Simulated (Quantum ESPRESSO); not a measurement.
# TlBr (Pm-3m) in Quantum ESPRESSO: convergence with k mesh

Aim: find how far k mesh must go before the results for TlBr settle, at PBE. This setting moves, with any that are tied to it; all else stays.

All numbers are computed with Quantum ESPRESSO 7.5; they aren't measurements. Logs are shortened: lines on timing, memory, paths and dates and some standing lists are left out, and cuts for length are marked.

## 1. Starting point

The structure is cubic, space group Pm-3m (No. 221). The conventional cell has a = 3.980 Å, b = 3.980 Å, c = 3.980 Å, α = 90.00°, β = 90.00°, γ = 90.00°. Tl (site symmetry m-3m) is surrounded by 8 Br at 3.45 Å. Br (site symmetry m-3m) has 8 Tl at 3.45 Å as nearest neighbours.

## 2. With k mesh 1 × 1 × 1

File pw.in:

```
&CONTROL
  calculation = 'scf'
  prefix = 'pwscf'
  outdir = './tmp'
  pseudo_dir = './pseudo'
  tprnfor = .true.
  tstress = .true.
  disk_io = 'nowf'
/
&SYSTEM
  ibrav = 0
  nat = 2
  ntyp = 2
  ecutwfc = 56
  nbnd = 16
  occupations = 'smearing'
  smearing = 'mv'
  degauss = 0.00734986
/
&ELECTRONS
  conv_thr = 4d-10
  electron_maxstep = 120
  mixing_beta = 0.5
/
ATOMIC_SPECIES
Tl   204.3800 81_Tl_13_3.0_3.2_pbe_n_v1.0.upf
Br    79.9040 35_Br_7_2.1_2.2_pbe_n_v1.0.upf
CELL_PARAMETERS angstrom
   3.9800000000    0.0000000000    0.0000000000
   0.0000000000    3.9800000000    0.0000000000
   0.0000000000    0.0000000000    3.9800000000
ATOMIC_POSITIONS crystal
Tl     0.0000000000    0.0000000000    0.0000000000
Br     0.5000000000    0.5000000000    0.5000000000
K_POINTS automatic
1 1 1 0 0 0
```

Potentials or basis: SPMS 1.0 PBE.

Run with:

```console
$ OMP_NUM_THREADS=1 pw.x -in pw.in > pw.out
```

Run time: 0.93 s. Hardware: 1 thread of Intel Xeon 6975P-C (Granite Rapids), shared host; peak memory 0.05 GiB.

What came out:

```
Free energy            : -1951.7180 eV
Pressure               : -0.6 GPa
Band gap on the k mesh : 8.02 eV, direct
```

## 3. With k mesh 2 × 2 × 2

Changes to pw.in since step 2:

```diff
@@ -35,2 +35,2 @@
 K_POINTS automatic
-1 1 1 0 0 0
+2 2 2 0 0 0
```

Potentials or basis: SPMS 1.0 PBE.

Run with:

```console
$ OMP_NUM_THREADS=1 pw.x -in pw.in > pw.out
```

It took 1.6 s on 1 thread of Intel Xeon 6975P-C (Granite Rapids), shared host; peak memory 0.05 GiB.

What came out:

* Free energy: -1951.2384 eV
* Pressure: 4.6 GPa
* Band gap on the k mesh: 1.73 eV, direct

## 4. With k mesh 3 × 3 × 3

Changes to pw.in since step 3:

```diff
@@ -35,2 +35,2 @@
 K_POINTS automatic
-2 2 2 0 0 0
+3 3 3 0 0 0
```

Run with:

```console
$ OMP_NUM_THREADS=1 pw.x -in pw.in > pw.out
```

Wall time 1.6 s (1 thread of Intel Xeon 6975P-C (Granite Rapids), shared host); peak memory 0.05 GiB.

Results:

| Quantity | Value |
| --- | --- |
| Free energy | -1951.7214 eV |
| Pressure | 1.0 GPa |
| Band gap on the k mesh | 3.64 eV, direct |

## 5. With k mesh 4 × 4 × 4

Changes to pw.in since step 4:

```diff
@@ -35,2 +35,2 @@
 K_POINTS automatic
-3 3 3 0 0 0
+4 4 4 0 0 0
```

Run with:

```console
$ OMP_NUM_THREADS=1 pw.x -in pw.in > pw.out
```

It took 2.9 s on 1 thread of Intel Xeon 6975P-C (Granite Rapids), shared host; peak memory 0.06 GiB.

What came out:

- Free energy: -1951.7180 eV
- Pressure: 1.3 GPa
- Band gap on the k mesh: 1.86 eV, direct

## 6. With k mesh 5 × 5 × 5

Changes to pw.in since step 5:

```diff
@@ -35,2 +35,2 @@
 K_POINTS automatic
-4 4 4 0 0 0
+5 5 5 0 0 0
```

Potentials or basis: SPMS 1.0 PBE.

Run with:

```console
$ OMP_NUM_THREADS=1 pw.x -in pw.in > pw.out
```

Wall time 3 s (1 thread of Intel Xeon 6975P-C (Granite Rapids), shared host); peak memory 0.06 GiB.

It converged, with:

```
Free energy            : -1951.7299 eV
Pressure               : 1.2 GPa
Band gap on the k mesh : 2.62 eV, indirect (least direct gap 2.65 eV)
```

## 7. With k mesh 6 × 6 × 6

Changes to pw.in since step 6:

```diff
@@ -35,2 +35,2 @@
 K_POINTS automatic
-5 5 5 0 0 0
+6 6 6 0 0 0
```

Run with:

```console
$ OMP_NUM_THREADS=1 pw.x -in pw.in > pw.out
```

Run time: 5.2 s. Hardware: 1 thread of Intel Xeon 6975P-C (Granite Rapids), shared host; peak memory 0.06 GiB.

Results (log left out):

```
Free energy            : -1951.7295 eV
Pressure               : 1.2 GPa
Band gap on the k mesh : 1.86 eV, direct
```

## 8. With k mesh 7 × 7 × 7

Changes to pw.in since step 7:

```diff
@@ -35,2 +35,2 @@
 K_POINTS automatic
-6 6 6 0 0 0
+7 7 7 0 0 0
```

Run with:

```console
$ OMP_NUM_THREADS=1 pw.x -in pw.in > pw.out
```

Run time: 5.2 s. Hardware: 1 thread of Intel Xeon 6975P-C (Granite Rapids), shared host; peak memory 0.06 GiB.

Results (log left out):

| Item | Value |
| --- | --- |
| Free energy | -1951.7301 eV |
| Pressure | 1.2 GPa |
| Band gap on the k mesh | 2.30 eV, direct |

## 9. With k mesh 8 × 8 × 8

Changes to pw.in since step 8:

```diff
@@ -35,2 +35,2 @@
 K_POINTS automatic
-7 7 7 0 0 0
+8 8 8 0 0 0
```

Potentials or basis: SPMS 1.0 PBE.

Run with:

```console
$ OMP_NUM_THREADS=1 pw.x -in pw.in > pw.out
```

It took 8.7 s on 1 thread of Intel Xeon 6975P-C (Granite Rapids), shared host; peak memory 0.07 GiB.

Results (log left out):

| Quantity | Value |
| --- | --- |
| Free energy | -1951.7300 eV |
| Pressure | 1.2 GPa |
| Band gap on the k mesh | 1.86 eV, direct |

## 10. With k mesh 10 × 10 × 10

Changes to pw.in since step 9:

```diff
@@ -35,2 +35,2 @@
 K_POINTS automatic
-8 8 8 0 0 0
+10 10 10 0 0 0
```

Potentials or basis: SPMS 1.0 PBE.

Run with:

```console
$ OMP_NUM_THREADS=1 pw.x -in pw.in > pw.out
```

pw.out:

```text
This program is part of the open-source Quantum ESPRESSO suite
     for quantum simulation of materials; please cite
         "P. Giannozzi et al., J. Phys.:Condens. Matter 21 395502 (2009);
         "P. Giannozzi et al., J. Phys.:Condens. Matter 29 465901 (2017);
         "P. Giannozzi et al., J. Chem. Phys. 152 154105 (2020);
     in publications or presentations arising from this work. More details at

     Message from routine setup:
     using ibrav=0 with symmetry is DISCOURAGED, use correct ibrav instead

     G-vector sticks info
     --------------------
     sticks:   dense  smooth     PW     G-vecs:    dense   smooth      PW
     Sum        1005    1005    293                23871    23871    3911

     Using Slab Decomposition

     bravais-lattice index     =            0
     lattice parameter (alat)  =       7.5211  a.u.
     unit-cell volume          =     425.4473 (a.u.)^3
     number of atoms/cell      =            2
     number of atomic types    =            2
     number of electrons       =        20.00
     number of Kohn-Sham states=           16
     kinetic-energy cutoff     =      56.0000  Ry
     charge density cutoff     =     224.0000  Ry
     scf convergence threshold =      4.0E-10
     mixing beta               =       0.5000
     number of iterations used =            8  plain     mixing
     Exchange-correlation= PBE
                           (   1   4   3   4   0   0   0)

     celldm(1)=   7.521110  celldm(2)=   0.000000  celldm(3)=   0.000000
     celldm(4)=   0.000000  celldm(5)=   0.000000  celldm(6)=   0.000000

     crystal axes: (cart. coord. in units of alat)
               a(1) = (   1.000000   0.000000   0.000000 )
               a(2) = (   0.000000   1.000000   0.000000 )
               a(3) = (   0.000000   0.000000   1.000000 )
[... 43 lines left out ...]
                       cart. coord. in units 2pi/alat
        k(    1) = (   0.0000000   0.0000000   0.0000000), wk =   0.0020000
        k(    2) = (   0.0000000   0.0000000   0.1000000), wk =   0.0120000
        k(    3) = (   0.0000000   0.0000000   0.2000000), wk =   0.0120000
        k(    4) = (   0.0000000   0.0000000   0.3000000), wk =   0.0120000
        k(    5) = (   0.0000000   0.0000000   0.4000000), wk =   0.0120000
        k(    6) = (   0.0000000   0.0000000  -0.5000000), wk =   0.0060000
[... 48 lines left out ...]
        k(   55) = (   0.4000000  -0.5000000  -0.5000000), wk =   0.0120000
        k(   56) = (  -0.5000000  -0.5000000  -0.5000000), wk =   0.0020000

     Dense  grid:    23871 G-vectors     FFT dimensions: (  36,  36,  36)

     Initial potential from superposition of free atoms

     starting charge      19.9950, renormalised to      20.0000
     Starting wfcs are   13 randomized atomic wfcs +    3 random wfcs

     Self-consistent Calculation

     iteration #  1     ecut=    56.00 Ry     beta= 0.50
     Davidson diagonalization with overlap
     ethr =  1.00E-02,  avg # of iterations =  4.6

     Threshold (ethr) on eigenvalues was too large:
     Diagonalizing with lowered threshold

     Davidson diagonalization with overlap
     ethr =  2.83E-04,  avg # of iterations =  1.9

     total energy              =    -143.43493443 Ry
     estimated scf accuracy    <       0.05619296 Ry
[... 43 lines left out ...]
     iteration #  8     ecut=    56.00 Ry     beta= 0.50
     Davidson diagonalization with overlap
     ethr =  1.22E-10,  avg # of iterations =  2.0

     End of self-consistent calculation

          k = 0.0000 0.0000 0.0000 (  2969 PWs)   bands (ev):

    -7.9716  -4.3547  -4.3547  -4.1747  -4.1747  -4.1747   1.1121   4.4639
     4.4639   4.4639  12.7820  12.7820  12.9822  12.9822  12.9822  16.8907
[... 268 lines left out ...]
    -7.4531  -4.3005  -4.3005  -4.2952  -4.1392  -4.1245   2.8700   3.7179
     3.7179   3.9416   8.1563   8.1563   8.2736  17.7199  18.3861  18.3861

          k =-0.5000-0.5000-0.5000 (  3016 PWs)   bands (ev):

    -7.4341  -4.3089  -4.3089  -4.3089  -4.1242  -4.1242   3.0054   3.8462
     3.8462   3.8462   7.9092   7.9092   7.9092  18.5748  18.5748  18.5748

     the Fermi energy is     6.3930 ev

!    total energy              =    -143.44951419 Ry
     estimated scf accuracy    <          1.6E-10 Ry
     smearing contrib. (-TS)   =       0.00000000 Ry
     internal energy E=F+TS    =    -143.44951419 Ry

     The total energy is F=E-TS. E is the sum of the following terms:
     one-electron contribution =     -21.89953061 Ry
     hartree contribution      =      23.01207561 Ry
     xc contribution           =     -42.91706265 Ry
     ewald contribution        =    -101.64499653 Ry

     convergence has been achieved in   8 iterations

     Forces acting on atoms (cartesian axes, Ry/au):

     atom    1 type  1   force =     0.00000000    0.00000000    0.00000000
     atom    2 type  2   force =     0.00000000    0.00000000    0.00000000

     Total force =     0.000000     Total SCF correction =     0.000000

     Computing stress (Cartesian axis) and pressure

          total   stress  (Ry/bohr**3)                   (kbar)     P=       11.68
   0.00007940   0.00000000   0.00000000           11.68        0.00        0.00
   0.00000000   0.00007940   0.00000000            0.00       11.68        0.00
   0.00000000   0.00000000   0.00007940            0.00        0.00       11.68

=------------------------------------------------------------------------------=
   JOB DONE.
=------------------------------------------------------------------------------=
```

It took 13 s on 1 thread of Intel Xeon 6975P-C (Granite Rapids), shared host; peak memory 0.09 GiB.

What came out:

```yaml
Free_energy: -1951.7301 eV
Pressure: 1.2 GPa
Band_gap_on_the_k_mesh: 1.86 eV, direct
```

## 11. Result

```
      k mesh  energy less the tightest run, at zero smearing (meV/atom)  pressure (GPa)  gap on the mesh (eV)  SCF cycles  CPU time (s)  peak memory (GiB)
   1 × 1 × 1                                                       6.05           -0.63                 8.015           9          0.93               0.05
   2 × 2 × 2                                                     245.86            4.60                 1.727           8           1.6               0.05
   3 × 3 × 3                                                       4.36            1.04                 3.635           8           1.6               0.05
   4 × 4 × 4                                                       6.03            1.30                 1.855           8           2.9               0.06
   5 × 5 × 5                                                       0.06            1.16                 2.621           8             3               0.06
   6 × 6 × 6                                                       0.30            1.18                 1.862           8           5.2               0.06
   7 × 7 × 7                                                      -0.01            1.17                 2.298           8           5.2               0.06
   8 × 8 × 8                                                       0.02            1.17                 1.862           8           8.7               0.07
10 × 10 × 10                                                       0.00            1.17                 1.862           8            13               0.09
```

Against the tightest run, the energy stays within 1 meV/atom from 5 × 5 × 5 on; the pressure stays within 0.1 GPa from 5 × 5 × 5 on; the gap on the mesh stays within 0.01 eV from 8 × 8 × 8 on. Meshes of other sizes hit other points, so gaps and Fermi surfaces needn't settle smoothly. The tightest run that finished is the yardstick and may itself not be fully converged.

Caveats: this smearing can shift energies of a crystal with a gap; spin-orbit coupling is left out, which as a rule narrows the gap of such compounds by several tenths of an eV.
